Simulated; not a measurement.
## BiO under changes of volume

One of the cells (21.630 Å³/atom); the others are scaled copies at fixed shape and fractional positions:

```
CELL_PARAMETERS angstrom
1.99990 1.15464 3.12233
-1.99990 1.15464 3.12233
0.00000 -2.30928 3.12233
ATOMIC_POSITIONS crystal
Bi 0.00727 0.00727 0.00727
O 0.26773 0.26773 0.26773
```

The cell comes from a database or a generator and needn't be the stable form of this composition.

| Property | Result |
| --- | --- |
| Program | unnamed code |
| Functional | LDA |
| Potentials or basis | built-in PAW |
| Cutoff | 420 eV (not typed: the program's choice for these potentials) |
| k mesh | 8 × 8 × 8 |
| Occupations | fermi-dirac, width 0.05 eV |
| Spin | no spin polarisation |

| volume (Å³/atom) | energy over the lowest point (meV/atom) | pressure (GPa) | largest force (eV/Å) |
| --- | --- | --- | --- |
| 20.332 | 0.00 | 0.0 | 0.016 |
| 20.765 | 2.52 | -1.9 | 0.026 |
| 21.197 | 9.95 | -3.6 | 0.035 |
| 21.630 | 21.58 | -5.1 | 0.044 |
| 22.063 | 37.07 | -6.4 | 0.052 |
| 22.495 | 55.97 | -7.6 | 0.060 |
| 22.928 | ? | ? | ? |

Question: What does the run at 22.928 Å³/atom give?

Answer: Energy over the lowest point 77.89 meV/atom; pressure -8.6 GPa; largest force 0.067 eV/Å.

Worked out: A Birch-Murnaghan fit of order 3 (a polynomial in V^(-2/3)) to the other rows has its minimum at 20.33 Å³/atom with B0 = V·E''(V) = 94 GPa and B' = 4.4 at fixed shape and positions, which overstates the stiffness. It gives 77.93 meV/atom at 22.928 Å³/atom, against the run's 77.89, and -dE/dV = -8.6 GPa, against -8.6.

Energies are extrapolated to zero smearing.

Caveats: an odd number of electrons without spin polarisation forces a metal; a magnetic or distorted state may lie lower; the PAW data sets come from PBE, with cores solved anew for the run's functional, which leaves a small shift of forces and pressure.

Timing: 7 timed runs behind this (LDA single point; inputs of 2 atoms) took 2.1 to 3.3 s of wall time each (median 2.3 s), on 2 threads of Arm Neoverse V2. Launch command: `dft run input.yaml --threads 2 --pin off --max-ram 5632MiB --backend cpu --events-out ev --progress --plain --runs-dir out`. The hosts were shared, and the program was a development build.
